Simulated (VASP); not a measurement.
Input of a VASP 6.6.1 run:

INCAR

```
PREC = Accurate ; ENCUT = 600
EDIFF = 1E-6 ; ISMEAR = 0
SIGMA = 0.02 ; LREAL = False
LASPH = True ; NELM = 100
ALGO = Normal ; ISIF = 3
LWAVE = False ; LCHARG = False
GGA = PE ; IBRION = 2
NSW = 100 ; EDIFFG = -0.005
```

The input KPOINTS:

```
regular mesh
0
Gamma
  12 12 6
```

POSCAR

```
MgH2O2
1.0
    3.1424464645      0.0000000000      0.0000000000
   -1.5712232323      2.7214384683      0.0000000000
    0.0000000000      0.0000000000      4.6168165100
Mg H O
1 2 2
Direct
    0.0000000000      0.0000000000      0.0000000000
    0.6666666700      0.3333333300      0.5656979300
    0.3333333300      0.6666666700      0.4343020700
    0.6666666700      0.3333333300      0.7744063700
    0.3333333300      0.6666666700      0.2255936300
```

Potentials or basis: VASP PAW PBE potentials, release 64 (Mg, H, O).

Run with:

```bash
$ cat potpaw_PBE.64/Mg/POTCAR potpaw_PBE.64/H/POTCAR potpaw_PBE.64/O/POTCAR > POTCAR
$ mpirun -np 1 vasp_std > vasp.out
```

Q: Estimate the relaxed cell.

A: a = 3.179 Å, b = 3.179 Å, c = 4.768 Å, α = 90.00°, β = 90.00°, γ = 120.00°.

Q: Estimate the relaxed volume.

A: 8.35 Å³/atom.

Q: Estimate the band gap on the k mesh.

A: 4.22 eV, direct.

Forces on the atoms (eV/Å):
```
Mg   0.000  0.000  0.000
H    0.000  0.000  0.003
H    0.000  0.000 -0.003
O    0.000  0.000  0.003
O    0.000  0.000 -0.003
```

A k mesh can miss the band edges. PBE gaps usually lie below the measured ones, often by a third to a half.

Run time: the PBE cell relaxation behind this (5 atoms in its input) took 6.1 min on one MPI rank of Intel Xeon Platinum 8488C (Sapphire Rapids). The host was shared with other jobs.
